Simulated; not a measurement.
**Cs$_{2}$NaInF$_{6}$: reading a single point**

```
Cs In Na F
1.0
     0.00000    4.52059    4.52059
     4.52059    0.00000    4.52059
     4.52059    4.52059    0.00000
Cs In Na F
2 1 1 6
Direct
  0.25000 0.25000 0.25000
  0.75000 0.75000 0.75000
  0.00000 0.00000 0.00000
  0.50000 0.50000 0.50000
  0.77100 0.22900 0.22900
  0.22900 0.77100 0.22900
  0.22900 0.77100 0.77100
  0.77100 0.22900 0.77100
  0.22900 0.22900 0.77100
  0.77100 0.77100 0.22900
```

Level: r2SCAN, no spin polarisation; 500 eV; 5×5×5 Γ-centred mesh; methfessel-paxton occupations (width 0.044 eV); the program, fixed geometry.

- Stress: The pressure is -0.4 GPa (compression positive), so with the atoms held at these fractions the cell is close to zero pressure.
- Charges: Bader charges in e: Cs +0.92, Na +0.92, In +2.17, F -0.82. In the mean In gives up most and F takes most.
- Formation energy: -3.01 eV an atom against the elements' usual phases (free molecules for gases, crystals otherwise, with no correction for O₂ or N₂), so it is bound against them; other compounds may still compete. Relaxing would lower it.
- Electronic structure: The gap is 6.54 eV, indirect (the least direct gap found is 6.57 eV).
- Forces: The largest is on F6 (and as large on other atoms): 0.50 eV/Å, components (0.00, 0.50, 0.00). It makes 180° with the line to a nearest neighbour, In3 at 2.07 Å, pointing away from it.

Origin: a database entry at a rescaled volume.

Timing: the run behind this (10 atoms in its input) took 81 s of wall time on one thread (processor not recorded). The program was a development build.
